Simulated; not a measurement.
Space group P3_121 (No. 152). a = 4.921 Å, b = 4.921 Å, c = 5.416 Å, α = 90.00°, β = 90.00°, γ = 120.00°
```json
{"atom": "Si", "site": "3a", "symmetry": ".2.", "x": "0.5310", "y": "0.5310", "z": "0.0000"}
{"atom": "O", "site": "6c", "symmetry": "1", "x": "0.2690", "y": "0.4132", "z": "0.7846"}
```

Equation of state of this SiO2 structure (not necessarily the ground state), with shape and atoms relaxed at each volume where symmetry leaves them free. All numbers below come from DFT r2SCAN, scalar-relativistic, plane waves, PAW.

Plane waves to 500 eV, a k mesh through Γ of 6×6×4 on the computed 9-atom cell and Gaussian smearing (0.02 eV); no spin polarisation.

| V (Å³/atom) | E − E(largest V) (meV/atom) | P (GPa) | gap on mesh (eV) |
| --- | --- | --- | --- |
| 11.106 | 16.40 | 6.92 | 7.09 |
| 11.485 | 2.79 | 4.67 | 6.95 |
| 11.864 | -5.95 | 2.80 | 6.83 |
| 12.242 | -10.68 | 1.26 | 6.71 |
| 12.621 | -12.10 | 0.00 | 6.60 |
| 13.000 | -10.84 | -1.03 | 6.50 |
| 13.378 | -7.37 | -1.89 | 6.39 |
| 13.883 | 0.00 | -2.91 | 6.23 |

Problem. Fit a third-order Birch–Murnaghan equation to E(V).

Solution. V0 = 12.62 Å³/atom, B0 = 38 GPa, B0' = 5.6.

Cost: 8 runs of about 20 core-minutes in all, on Arm Neoverse V1 (shared hosts).